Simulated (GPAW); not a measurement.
# CuO (Pmmm) in GPAW: a series of runs

Runs on CuO. Level: PBE. Tasks: single point.

Everything below comes from runs of GPAW 26.7.0. Logs are shortened: lines on timing, memory, paths and dates and some standing lists are left out, and cuts for length are marked. The log counts tension as positive stress, the text compression.

**1. The structure**

It takes space group Pmmm (No. 47, orthorhombic). Conventional cell: a = 3.888 Å, b = 3.911 Å, c = 4.161 Å, α = 90.00°, β = 90.00°, γ = 90.00°. Cu (site symmetry mmm) has 4 O at 1.94 to 1.96 Å as nearest neighbours. Cu (site symmetry mmm) has 4 O at 1.94 to 2.08 Å as nearest neighbours. Cu (site symmetry mmm) has 6 O at 1.94 to 2.08 Å as nearest neighbours. O (site symmetry mmm) has 6 Cu at 1.94 to 2.08 Å as nearest neighbours. O (site symmetry mmm) has 4 Cu at 1.94 to 1.96 Å as nearest neighbours. O (site symmetry mmm) has 4 Cu at 1.94 to 2.08 Å as nearest neighbours.

The cell comes from a database or a generator and needn't be the stable form of this composition.

**2. Single point, PBE, 10.54 Å³/atom**

Contents of run.py:

```python
from ase.dft.bandgap import bandgap
from ase.io import read, write
from ase.units import Bohr, GPa
from gpaw import GPAW, PW
from gpaw.elf import elf_from_dft_calculation

atoms = read('POSCAR')

calc = GPAW(mode=PW(800),
            xc='PBE',
            kpts={'size': (4, 4, 5), 'gamma': True},
            occupations={'name': 'fermi-dirac', 'width': 0.05},
            nbands=47,
            convergence={'density': 1e-05, 'energy': 1e-05},
            maxiter=150,
            txt='gpaw.txt')
atoms.calc = calc
energy = atoms.get_potential_energy()
forces = atoms.get_forces()
stress = atoms.get_stress()
calc.write('gs.gpw')
write('result.traj', atoms)
print(f'Energy: {energy:.6f} eV')
print('Forces (eV/A):')
print(forces.round(4))
print('Stress (GPa):', (stress / GPa).round(3))
print('Fermi level:', round(calc.get_fermi_level(), 4), 'eV')
print(f'Gap: {bandgap(calc)[0]:.4f} eV, direct: {bandgap(calc, direct=True)[0]:.4f} eV')

# fields on the real-space grid
write('density.cube', atoms, data=calc.get_pseudo_density() * Bohr**3)
write('potential.cube', atoms, data=calc.get_electrostatic_potential())
write('elf.cube', atoms, data=elf_from_dft_calculation(calc).data)
```

Contents of POSCAR:

```
CuO
1.0
    3.9112807800      0.0000000000      0.0000000000
    0.0000000000      4.1609370000      0.0000000000
    0.0000000000      0.0000000000      3.8876430000
Cu O
3 3
Direct
    0.5000000000      0.0000000000      0.5000000000
    0.0000000000      0.5000000000      0.5000000000
    0.0000000000      0.0000000000      0.0000000000
    0.0000000000      0.0000000000      0.5000000000
    0.5000000000      0.0000000000      0.0000000000
    0.0000000000      0.5000000000      0.0000000000
```

Potentials or basis: GPAW PAW data sets (gpaw-data 1.2.1), pw.

On the command line:

```sh
$ OMP_NUM_THREADS=1 python run.py
```

gpaw.txt:

```text
__  _  _
 | _ |_)|_||  |
 |__||  | ||/\| - 26.7.0

Input parameters:
  mode=PW(ecut=800.0),
  convergence={'density': 1e-05, 'energy': 1e-05},
  kpts=MonkhorstPack(size=(4, 4, 5), gamma=True),
  maxiter=150,
  nbands=47,
  occupations=Occupations(name='fermi-dirac', width=0.05),
  xc=XC(name='PBE')

Diagonalizing LCAO Hamiltonian
Converting LCAO to pw mode
    .---------.
   /|         |
  / |         |
 *  |         |
 | Cu         |
 O  .-Cu------.
 | O         /
 |/         /
 Cu---O----*

Atoms  # Å, Bohr magnetons
|   | symbol |        x |        y |        z |    initial magnetic moments |
|---|--------|----------|----------|----------|-----------------------------|
| 0 |     Cu | 1.955640 | 0.000000 | 1.943822 | ( 0.0000,  0.0000,  0.0000) |
| 1 |     Cu | 0.000000 | 2.080468 | 1.943822 | ( 0.0000,  0.0000,  0.0000) |
| 2 |     Cu | 0.000000 | 0.000000 | 0.000000 | ( 0.0000,  0.0000,  0.0000) |
| 3 |      O | 0.000000 | 0.000000 | 1.943822 | ( 0.0000,  0.0000,  0.0000) |
| 4 |      O | 1.955640 | 0.000000 | 0.000000 | ( 0.0000,  0.0000,  0.0000) |
| 5 |      O | 0.000000 | 2.080468 | 0.000000 | ( 0.0000,  0.0000,  0.0000) |

Unit cell  # Å
| periodic |        x |        y |        z |  lengths |    angles |
|----------|----------|----------|----------|----------|-----------|
|      yes | 3.911281 | 0.000000 | 0.000000 | 3.911281 | 90.000000 |
|      yes | 0.000000 | 4.160937 | 0.000000 | 4.160937 | 90.000000 |
|      yes | 0.000000 | 0.000000 | 3.887643 | 3.887643 | 90.000000 |

Number of symmetries: 8
Symmetry operations  # r_c * U_cc + t_c -> r_c
|   | kind |            matrix            |
|---|------|------------------------------|
| 0 |  E   |  1, 0, 0,  0, 1, 0,  0, 0, 1 |
| 1 |  σ   |  1, 0, 0,  0, 1, 0,  0, 0,-1 |
| 2 |  σ   |  1, 0, 0,  0,-1, 0,  0, 0, 1 |
| 3 |  C2  |  1, 0, 0,  0,-1, 0,  0, 0,-1 |
| 4 |  σ   | -1, 0, 0,  0, 1, 0,  0, 0, 1 |
| 5 |  C2  | -1, 0, 0,  0, 1, 0,  0, 0,-1 |
| 6 |  C2  | -1, 0, 0,  0,-1, 0,  0, 0, 1 |
| 7 |  i   | -1, 0, 0,  0,-1, 0,  0, 0,-1 |

BZ-sampling:
  Number of BZ points: 80
  Number of IBZ points: 27

  Monkhorst-Pack size: [4, 4, 5]
  Monkhorst-Pack shift: [0.125, 0.125, 0.0]

K-points  # in reciprocal-cell coordinates
|     |                                coordinates |     weight |
|-----|--------------------------------------------|------------|
|   0 | (  0.00000000,   0.00000000,   0.00000000) | 0.01250000 |
|   1 | (  0.00000000,   0.00000000,   0.20000000) | 0.02500000 |
|   2 | (  0.00000000,   0.00000000,   0.40000000) | 0.02500000 |
|   3 | (  0.00000000,   0.25000000,   0.00000000) | 0.02500000 |
|   4 | (  0.00000000,   0.25000000,   0.20000000) | 0.05000000 |
|   5 | (  0.00000000,   0.25000000,   0.40000000) | 0.05000000 |
|   6 | (  0.00000000,   0.50000000,   0.00000000) | 0.01250000 |
|   7 | (  0.00000000,   0.50000000,   0.20000000) | 0.02500000 |
|   8 | (  0.00000000,   0.50000000,   0.40000000) | 0.02500000 |
|   9 | (  0.25000000,   0.00000000,   0.00000000) | 0.02500000 |
| ... |                                            |            |
|  26 | (  0.50000000,   0.50000000,   0.40000000) | 0.02500000 |

Plane wave coefficients: 3270
Cutoff: 800.0 eV

Spin-components: 1 (collinear spins)
Bands:           47
Projectors:      33
Spin-degeneracy: 2
Datatype:        complex128

Parallelization:
  kpt:    1
  domain: 1
  band:   1

Density:
  Valence electrons: 51.0
  Components: 1
  Grid points: [27 28 27]
  Charge: 0.0  # |e|

Potential:
  Grid points: [27 28 27]

species:
  Cu:
    name:    Copper
    Z:       29.0
    valence: 11
    core:    18
    charge:  0.0  # [|e|]
    compensation charges:
      type: gauss
      rc: 0.33  # [Å]
      lmax: 2
    cutoffs:
      filter: 2.06  # [Å]
      core: 2.43  # [Å]
    projectors
    | kind |    occ | energy [eV] | rcut [Å] |
    |------|--------|-------------|----------|
    |   4s |  1.000 |      -4.609 |    1.164 |
    |   4p |  0.000 |      -0.698 |    1.164 |
    |   3d | 10.000 |      -5.039 |    1.058 |
    |    s |        |      22.603 |    1.164 |
    |    p |        |      26.513 |    1.164 |
    |    d |        |      22.172 |    1.058 |

    Using partial waves for Cu as LCAO basis

  O:
    name:    Oxygen
    Z:       8.0
    valence: 6
    core:    2
    charge:  0.0  # [|e|]
    compensation charges:
      type: gauss
      rc: 0.21  # [Å]
      lmax: 2
    cutoffs:
      filter: 1.17  # [Å]
      core: 0.83  # [Å]
    projectors
    | kind |    occ | energy [eV] | rcut [Å] |
    |------|--------|-------------|----------|
    |   2s |  2.000 |     -23.961 |    0.688 |
    |   2p |  4.000 |      -9.029 |    0.598 |
    |    s |        |       3.251 |    0.688 |
    |    p |        |      18.182 |    0.598 |
    |    d |        |       0.000 |    0.619 |

    Using partial waves for O as LCAO basis

Reference energy: -141186.912427  # eV

eigensolver:
  PPCG
  Converge bands: occupied
  niter=2

density mixing:
  MSR1-Mixer
  Pratt-step length: 0.05
  Maximum mixing coefficient: 0.75
  Old densities: 10
  SVD Regularization: 0.005
  Good broyden scale: 1.0
  Trust region scale: 1.0
  Backstep threshold: 4.0
  History deletion threshold: 6.0
  Fourier metric: weight=20.0, sigma=0.015

occupation numbers:
  Fermi-Dirac:
    width: 0.0500  # eV

poisson solver:
  ecut: 6400.0  # eV

xc functional:
  name: PBE with 2 nearest neighbor stencil

convergence criteria:
[... 6 lines left out ...]
|iter     | |      energy | eigst |  dens |
|---------|-|-------------|-------|-------|
|iter:   1| |  -37.744142 | +0.48 |       |
|iter:   2| |  -34.057261 | -1.39 | -0.89 |
|iter:   3| |  -31.067979 | -0.79 | -0.97 |
|iter:   4| |  -28.759447 | -1.85 | -1.16 |
|iter:   5| |  -28.231690 | -2.14 | -1.39 |
|iter:   6| |  -28.085997 | -2.99 | -1.55 |
|iter:   7| |  -28.026519 | -3.36 | -1.71 |
|iter:   8| |  -28.004965 | -3.62 | -2.02 |
|iter:   9| |  -28.004282 | -4.32 | -2.46 |
|iter:  10| |  -28.003892 | -5.10 | -2.80 |
|iter:  11| |  -28.003934c| -5.37 | -2.99 |
|iter:  12| |  -28.003905c| -6.38 | -3.39 |
|iter:  13| |  -28.003859c| -7.22 | -3.99 |
|iter:  14| |  -28.003881c| -7.89c| -4.20 |
|iter:  15| |  -28.003885c| -8.35c| -4.75 |
|iter:  16| |  -28.003878c| -8.64c| -4.75 |
|iter:  17| |  -28.003879c| -9.34c| -5.57c|

Converged in 17 steps
Energy contributions relative to reference atoms: (reference = -141186.912427)

Energy contributions:
  Kinetic:          11.937931
  Coulomb:         -16.716709
  Zero:              0.939365
  External:          0.000000
  Xc:              -24.146683
  Entropy:          -0.035566
  Spinorbit:         0.000000
  ----------------------------
  Free energy:     -28.021662
  Extrapolated:    -28.003879

dipole moment: (-38.926516, -41.431318, -30.314993)  # |e|*Ang

Fermi level: 5.761
Eigenvalues  # (at kpt = [0.000, 0.000, 0.000])
| band index |      eig [eV] | occ [0-2] |
|------------|---------------|-----------|
|          0 |       -14.650 |     2.000 |
|        ... |               |           |
|         19 |         3.697 |     2.000 |
|         20 |         3.699 |     2.000 |
|         21 |         3.821 |     2.000 |
|         22 |         3.996 |     2.000 |
|         23 |         4.078 |     2.000 |
|         24 |         4.133 |     2.000 |
[... 8 lines left out ...]
|         33 |        17.354 |     0.000 |
|         34 |        19.620 |     0.000 |
|        ... |               |           |
|         46 |        27.910 |     0.000 |

No gap
No difference between direct/indirect transitions

Forces  # eV/Ang
|        x |       y |       z |
|----------|---------|---------|
| -0.00000 | 0.00000 | 0.00000 |  # Cu   0
|  0.00000 | 0.00000 | 0.00000 |  # Cu   1
| -0.00000 | 0.00000 | 0.00000 |  # Cu   2
| -0.00000 | 0.00000 | 0.00000 |  # O    3
| -0.00000 | 0.00000 | 0.00000 |  # O    4
| -0.00000 | 0.00000 | 0.00000 |  # O    5

Stress tensor  # eV/Ang^3
|         x |         y |         z |
|-----------|-----------|-----------|
| -0.111636 |  0.000000 |  0.000000 |
|  0.000000 | -0.050383 |  0.000000 |
|  0.000000 |  0.000000 | -0.084261 |

# Writing to gs.gpw (mode='')
```

It took 2.4 min on 1 thread of Arm Neoverse V1, shared host; peak memory 0.25 GiB.

What came out:

```yaml
Free_energy: -28.0217 eV
Pressure: 13.2 GPa
Band_gap_on_the_k_mesh: none (metal or under the smearing width)
```

Caveat: the k mesh is coarse (spacing up to 0.40 Å⁻¹), so the values aren't converged; with this Cu data set, volumes or pressures lay over 1.5 % or 2 GPa off other programs in two to four cells of ten; the density grid can change from cell to cell, which puts small steps into energies and stress; an odd number of electrons without spin polarisation forces a metal; a magnetic or distorted state may lie lower; the run has no spin polarisation; semilocal functionals often make such compounds metallic where correlation or magnetic order opens a gap, which also shifts bond lengths.

**3. Single point, PBE, 10.77 Å³/atom**

Edit run.py of step 2 so:

```diff
@@ -2,5 +2,4 @@
 from ase.io import read, write
-from ase.units import Bohr, GPa
+from ase.units import GPa
 from gpaw import GPAW, PW
-from gpaw.elf import elf_from_dft_calculation
 
@@ -28,6 +27 @@
 print(f'Gap: {bandgap(calc)[0]:.4f} eV, direct: {bandgap(calc, direct=True)[0]:.4f} eV')
-
-# fields on the real-space grid
-write('density.cube', atoms, data=calc.get_pseudo_density() * Bohr**3)
-write('potential.cube', atoms, data=calc.get_electrostatic_potential())
-write('elf.cube', atoms, data=elf_from_dft_calculation(calc).data)
```

Edit POSCAR of step 2 so:

```diff
@@ -2,3 +2,3 @@
 1.0
-    3.9112807800      0.0000000000      0.0000000000
+    3.9944995200      0.0000000000      0.0000000000
     0.0000000000      4.1609370000      0.0000000000
```

Potentials or basis: GPAW PAW data sets (gpaw-data 1.2.1), pw.

On the command line:

```sh
$ OMP_NUM_THREADS=1 python run.py
```

It took 2.2 min on 1 thread of Arm Neoverse V1, shared host; peak memory 0.25 GiB.

Results (log left out):

```yaml
Free_energy: -28.1510 eV
Pressure: 9.4 GPa
Band_gap_on_the_k_mesh: none (metal or under the smearing width)
```

Caveat: the k mesh is coarse (spacing up to 0.39 Å⁻¹), so the values aren't converged; with this Cu data set, volumes or pressures lay over 1.5 % or 2 GPa off other programs in two to four cells of ten; the density grid can change from cell to cell, which puts small steps into energies and stress; an odd number of electrons without spin polarisation forces a metal; a magnetic or distorted state may lie lower; the run has no spin polarisation; semilocal functionals often make such compounds metallic where correlation or magnetic order opens a gap, which also shifts bond lengths.
